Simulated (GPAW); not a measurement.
GeI2:

```
I Ge
1.0
     4.13000    0.00000    0.00000
    -2.06500    3.57668    0.00000
     0.00000    0.00000    6.79000
I Ge
2 1
Cartesian
  2.0650 1.1922 5.0925
  0.0000 2.3845 1.6975
  0.0000 0.0000 0.0000
```

| Quantity | Value |
| --- | --- |
| Program | GPAW 26.7.0 |
| Task | relaxation of cell and atoms |
| Functional | PBEsol |
| Dispersion | D3(BJ) |
| Potentials or basis | PAW data sets generated in the run's folder for this functional |
| Cutoff | 600 eV |
| Basis | pw |
| k mesh | 8 × 8 × 4 |
| Occupations | fermi-dirac, width 0.05 eV |
| Spin | no spin polarisation |

At the start: pressure 0.5 GPa; volume 33.43 Å³/atom.

Question: Where does the relaxation end?

Answer: Over 13 steps the energy falls by 9.2 meV/atom and the volume is 32.32 Å³/atom (-3.3 %); space group P-3m1 (No. 164, to 0.05 Å).

The path:
```tsv
step	energy change (eV)	largest force (eV/Å)	pressure (GPa)	volume (Å³)
1	0.0000	0.3095	0.46	100.30
2	-0.0029	0.2775	0.33	100.44
3	-0.0135	0.0612	-0.53	101.26
4	-0.0143	0.0445	-0.57	101.18
5	-0.0201	0.0542	-0.66	99.78
6	-0.0236	0.0814	-0.45	98.25
7	-0.0255	0.0471	-0.08	97.04
8	-0.0260	0.0088	0.07	96.85
9	-0.0261	0.0025	0.10	96.86
10	-0.0265	0.0247	0.14	96.89
11	-0.0271	0.0363	0.14	96.94
12	-0.0275	0.0269	0.08	96.97
13	-0.0276	0.0089	0.02	96.97
```

Final structure:
```
I Ge
1.0
     4.12711    0.00000    0.00000
    -2.06356    3.57418    0.00000
     0.00000    0.00000    6.57393
I Ge
2 1
Direct
  0.66667 0.33333 0.73553
  0.33333 0.66667 0.26447
  0.00000 0.00000 0.00000
```

Caveat: the real-space grid changes only in steps as the cell moves.

Timing: the PBEsol+D3(BJ) cell relaxation behind this (3 atoms in its input) took 7.5 min (wall time) on one thread of Arm Neoverse V1. The host was shared, so the time is rough.
